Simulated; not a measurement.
# WS2: a single-point run

Wanted: a converged single-point run for WS2, and a check of what comes out. The structure is shown as the input types it.

Program: an electronic-structure code. Level of theory: density functional or hybrid calculation with the settings of its input, plane waves (as first typed). These are calculated values, not measurements.

7 further runs of the same task are left out: 4 for a known fault of the program, 3 that didn't finish.

### Step 1. The system as given

Symmetry: R3m, No. 160, trigonal system. Conventional cell: a = 3.172 Å, b = 3.172 Å, c = 18.712 Å, α = 90.00°, β = 90.00°, γ = 120.00°. W (site symmetry 3m) has 6 S at 2.41 Å as nearest neighbours. Around S (site symmetry 3m) lie 3 W at 2.41 Å.

Coordinates:

```
W S
1.0
     1.58589    0.91561    6.23748
    -1.58589    0.91561    6.23748
     0.00000   -1.83122    6.23748
W S
1 2
Direct
  0.00067 0.00067 0.00067
  0.25056 0.25056 0.25056
  0.41748 0.41748 0.41748
```

### Step 2. Input and run

Input file input.yaml:

```yaml
crystal:
  lattice:
    - [1.5858867081, 0.9156121178, 6.2374760785]
    - [-1.5858867081, 0.9156121178, 6.2374760785]
    - [0.0, -1.8312242356, 6.2374760785]
  atoms:
    - { symbol: W, position: [0.0006662241, 0.0006662241, 0.0006662241] }
    - { symbol: S, position: [0.2505579549, 0.2505579549, 0.2505579549] }
    - { symbol: S, position: [0.417475821, 0.417475821, 0.417475821] }
kpoints:
  mp_grid: { grid: [6, 6, 6] }
hamiltonian:
  xc: r2scan
scf:
  occupations: { method: fixed }
  n_extra_bands: 4
  max_iter: 64
output:
  forces: true
  stress: true
  eigenvalues: true
basis:
  ecutrho_ratio: 2
```

On the command line:

```console
$ dft run input.yaml --threads 4 --pin off --max-ram 3686MiB --backend cpu --events-out ev --progress --plain --runs-dir out
```

**Question.** How will this run end, and is anything wrong with its input?

The program finished normally, with warnings (cutoff below recommended). Its log warns: «basis.ecutrho_ratio = 2 (ecutrho = 1000 eV) is below the records' recommended 2000 eV»

Look at the input: basis.ecutrho_ratio is 2. The density cutoff must be at least four times the energy cutoff of the waves.

Run again and compare: delete basis.ecutrho_ratio (the default then holds).

Run times: of two timed runs behind this (inputs of 3 atoms), the shorter took 4 s of wall time and the longer 5.1 s, on 4 threads (processor not recorded). For example: r2SCAN single point, 5.1 s. The program was a development build.
